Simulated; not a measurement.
Structures of HfIr$_{3}$: which is lowest?

Plane-wave DFT with scalar-relativistic PAW potentials, cutoff 420 eV, Γ-centred meshes chosen by cell and gap, Gaussian smearing with energies taken to zero width. Every cell was relaxed (cell and atoms) in a run of its own, within the symmetry of its start. Functional: PBE.

Relaxed structures (starts from databases or built by putting these elements on another compound's sites):
A. Pm-3m, 4 atoms in the computed cell, a = 3.968 Å; sites (symmetry × multiplicity) Hf m-3m × 1, Ir 4/mm.m × 3; start: database
B. P6_3/mmc, 8 atoms in the computed cell, a = 5.653 Å, c = 4.544 Å; sites (symmetry × multiplicity) Hf -6m2 × 2, Ir mm2 × 6; start: built

Q: Rank them by energy. Could pressure change the order?

A:
| structure | group | E − E(lowest) (meV/atom) | V (Å³/atom) | gap on mesh (eV) |
| --- | --- | --- | --- | --- |
| A | Pm-3m | 0.0 | 15.62 | 0.00 |
| B | P6_3/mmc | 64 | 15.72 | 0.00 |

A is lowest, 64 meV/atom under B. The lowest is also the densest of these, so pressure wouldn't bring one of the others in at first order. Other structures may lie lower than all of these, and vibrations aren't counted.

Spin-orbit coupling is left out, which matters for the bands of heavy elements.

Of two timed runs behind this (PBE cell relaxation; inputs of 4 to 8 atoms), the shorter took 14 s of wall time and the longer 6.6 min, on one thread of Arm Neoverse V2 or Intel Xeon 6975P-C (Granite Rapids). The hosts were shared with other jobs. The program was a development build.
